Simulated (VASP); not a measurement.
# Binding of two layers: vacuum as thin as the gap between the layers (3 Å)

Each of these inputs has this fault, where another one for the same material works. The last column compares the two results.

| Material | Functional | What happens |
|---|---|---|
| PtS₂, sheet | PBE | binding curve off by up to 0.2958 eV per cell |
| MoS₂, sheet | vdW-DF2 | binding curve off by up to 1.2642 eV per cell |
| Te, sheet | vdW-DF-cx | binding curve off by up to 7.7180 eV per cell |
| CuCl₂, sheet | LDA | binding curve off by up to 7.2054 eV per cell |
| P, sheet | PBE | binding curve off by up to 5.5345 eV per cell |
| SnS₂, sheet | PBE | binding curve off by up to 0.6629 eV per cell |
| BN, sheet | optB86b-vdW | binding curve off by up to 3.6403 eV per cell |
| ZrSe₂, sheet | rev-vdW-DF2 | binding curve off by up to 0.5438 eV per cell |

The input for PtS₂ that works:

INCAR:
```
SYSTEM = PtS2
PREC = Accurate
ENCUT = 340
EDIFF = 1E-6
ISMEAR = 0
SIGMA = 0.05
LREAL = .False.
LASPH = .True.
ALGO = Normal
NELM = 120
LWAVE = .False.
LCHARG = .False.
GGA = PE
IVDW = 4
KPAR = 4
```

KPOINTS:
```
Automatic mesh
0
Gamma
  9 9 1
  0 0 0
```

POSCAR.step1:
```
PtS2
1.0
    3.5472065305      0.0000000000      0.0000000000
    1.7736032652      3.0719709679      0.0000000000
    0.0000000000      0.0000000000     16.4650871355
S Pt
2 1
Direct
    0.0000000000      0.0000000000      0.4251419954
    0.6666666666      0.6666666666      0.5748580046
    0.3333333333      0.3333333333      0.5000000000
```

POSCAR.step2:
```
PtS2
1.0
    3.5472065305      0.0000000000      0.0000000000
    1.7736032652      3.0719709679      0.0000000000
    0.0000000000      0.0000000000     21.4527023358
S Pt
4 2
Direct
    0.0000000000      0.0000000000      0.3262992182
    0.6666666666      0.6666666666      0.4412072190
    0.3333333333      0.6666666667      0.5587927810
    0.9999999999      1.3333333333      0.6737007818
    0.3333333333      0.3333333333      0.3837532186
    0.6666666666      1.0000000000      0.6162467814
```

POSCAR.step3:
```
PtS2
1.0
    3.5472065305      0.0000000000      0.0000000000
    1.7736032652      3.0719709679      0.0000000000
    0.0000000000      0.0000000000     21.7527023343
S Pt
4 2
Direct
    0.0000000000      0.0000000000      0.3217990984
    0.6666666666      0.6666666666      0.4351223581
    0.3333333333      0.6666666667      0.5648776419
    0.9999999999      1.3333333333      0.6782009016
    0.3333333333      0.3333333333      0.3784607283
    0.6666666666      1.0000000000      0.6215392717
```

POSCAR.step4:
```
PtS2
1.0
    3.5472065305      0.0000000000      0.0000000000
    1.7736032652      3.0719709679      0.0000000000
    0.0000000000      0.0000000000     22.0527023338
S Pt
4 2
Direct
    0.0000000000      0.0000000000      0.3174214159
    0.6666666666      0.6666666666      0.4292030515
    0.3333333333      0.6666666667      0.5707969485
    0.9999999999      1.3333333333      0.6825785841
    0.3333333333      0.3333333333      0.3733122337
    0.6666666666      1.0000000000      0.6266877663
```

POSCAR.step5:
```
PtS2
1.0
    3.5472065305      0.0000000000      0.0000000000
    1.7736032652      3.0719709679      0.0000000000
    0.0000000000      0.0000000000     22.3527023362
S Pt
4 2
Direct
    0.0000000000      0.0000000000      0.3131612409
    0.6666666666      0.6666666666      0.4234426332
    0.3333333333      0.6666666667      0.5765573668
    0.9999999999      1.3333333333      0.6868387591
    0.3333333333      0.3333333333      0.3683019370
    0.6666666666      1.0000000000      0.6316980629
```

Commands (each step's output is kept before the next begins):
```
cat potpaw_PBE.64/S/POTCAR potpaw_PBE.64/Pt/POTCAR > POTCAR
cp POSCAR.step1 POSCAR
mpirun -np 4 vasp_std > vasp.out
rm WAVECAR CHG
cp POSCAR.step2 POSCAR
mpirun -np 4 vasp_std > vasp.out
rm WAVECAR CHG
cp POSCAR.step3 POSCAR
mpirun -np 4 vasp_std > vasp.out
rm WAVECAR CHG
cp POSCAR.step4 POSCAR
mpirun -np 4 vasp_std > vasp.out
rm WAVECAR CHG
cp POSCAR.step5 POSCAR
mpirun -np 4 vasp_std > vasp.out
```

Vacuum (Å): 14 becomes 3.

Changes against the working input:
```
(POSCAR.step1)
-    0.0000000000      0.0000000000     16.4650871355
+    0.0000000000      0.0000000000      5.4650871355
-    0.0000000000      0.0000000000      0.4251419954
-    0.6666666666      0.6666666666      0.5748580046
+    0.0000000000      0.0000000000      0.2744695488
+    0.6666666666      0.6666666666      0.7255304512
(POSCAR.step2)
-    0.0000000000      0.0000000000     21.4527023358
+    0.0000000000      0.0000000000     10.4527023358
-    0.0000000000      0.0000000000      0.3262992182
-    0.6666666666      0.6666666666      0.4412072190
-    0.3333333333      0.6666666667      0.5587927810
-    0.9999999999      1.3333333333      0.6737007818
-    0.3333333333      0.3333333333      0.3837532186
-    0.6666666666      1.0000000000      0.6162467814
+    0.0000000000      0.0000000000      0.1435035603
+    0.6666666666      0.6666666666      0.3793360807
+    0.3333333333      0.6666666667      0.6206639193
+    0.9999999999      1.3333333333      0.8564964397
+    0.3333333333      0.3333333333      0.2614198205
+    0.6666666666      1.0000000000      0.7385801795
(POSCAR.step3)
-    0.0000000000      0.0000000000     21.7527023343
+    0.0000000000      0.0000000000     10.7527023343
-    0.0000000000      0.0000000000      0.3217990984
-    0.6666666666      0.6666666666      0.4351223581
-    0.3333333333      0.6666666667      0.5648776419
-    0.9999999999      1.3333333333      0.6782009016
-    0.3333333333      0.3333333333      0.3784607283
-    0.6666666666      1.0000000000      0.6215392717
+    0.0000000000      0.0000000000      0.1394998163
+    0.6666666666      0.6666666666      0.3687526179
+    0.3333333333      0.6666666667      0.6312473821
+    0.9999999999      1.3333333333      0.8605001837
+    0.3333333333      0.3333333333      0.2541262171
+    0.6666666666      1.0000000000      0.7458737829
(POSCAR.step4)
-    0.0000000000      0.0000000000     22.0527023338
+    0.0000000000      0.0000000000     11.0527023338
-    0.0000000000      0.0000000000      0.3174214159
-    0.6666666666      0.6666666666      0.4292030515
-    0.3333333333      0.6666666667      0.5707969485
-    0.9999999999      1.3333333333      0.6825785841
-    0.3333333333      0.3333333333      0.3733122337
-    0.6666666666      1.0000000000      0.6266877663
+    0.0000000000      0.0000000000      0.1357134169
+    0.6666666666      0.6666666666      0.3587436824
+    0.3333333333      0.6666666667      0.6412563176
+    0.9999999999      1.3333333333      0.8642865831
+    0.3333333333      0.3333333333      0.2472285497
+    0.6666666666      1.0000000000      0.7527714503
(POSCAR.step5)
-    0.0000000000      0.0000000000     22.3527023362
+    0.0000000000      0.0000000000     11.3527023362
-    0.0000000000      0.0000000000      0.3131612409
-    0.6666666666      0.6666666666      0.4234426332
-    0.3333333333      0.6666666667      0.5765573668
-    0.9999999999      1.3333333333      0.6868387591
-    0.3333333333      0.3333333333      0.3683019370
-    0.6666666666      1.0000000000      0.6316980629
+    0.0000000000      0.0000000000      0.1321271320
+    0.6666666666      0.6666666666      0.3492637275
+    0.3333333333      0.6666666667      0.6507362725
+    0.9999999999      1.3333333333      0.8678728680
+    0.3333333333      0.3333333333      0.2406954298
+    0.6666666666      1.0000000000      0.7593045701
```

The working inputs serve as the yardstick here. Their own meshes and cutoffs needn't be converged.

Timing: 24 timed runs behind this (inputs of 4 to 8 atoms) took 28 s to 2.4 h of wall time each (median 5.8 min), on 4 MPI ranks of various AMD EPYC and Intel Xeon processors. Among them: PBE+D3(BJ) relaxation (6 atoms), 21 min; PBE+D4 relaxation (8 atoms), 29 min; optB86b-vdW relaxation (4 atoms), 63 min; vdW-DF-cx relaxation (4 atoms), 93 min; vdW-DF2 relaxation (6 atoms), 1.9 h; rev-vdW-DF2 relaxation (6 atoms), 2.4 h. This isn't a like-for-like benchmark. The hosts were shared, so the times are rough.
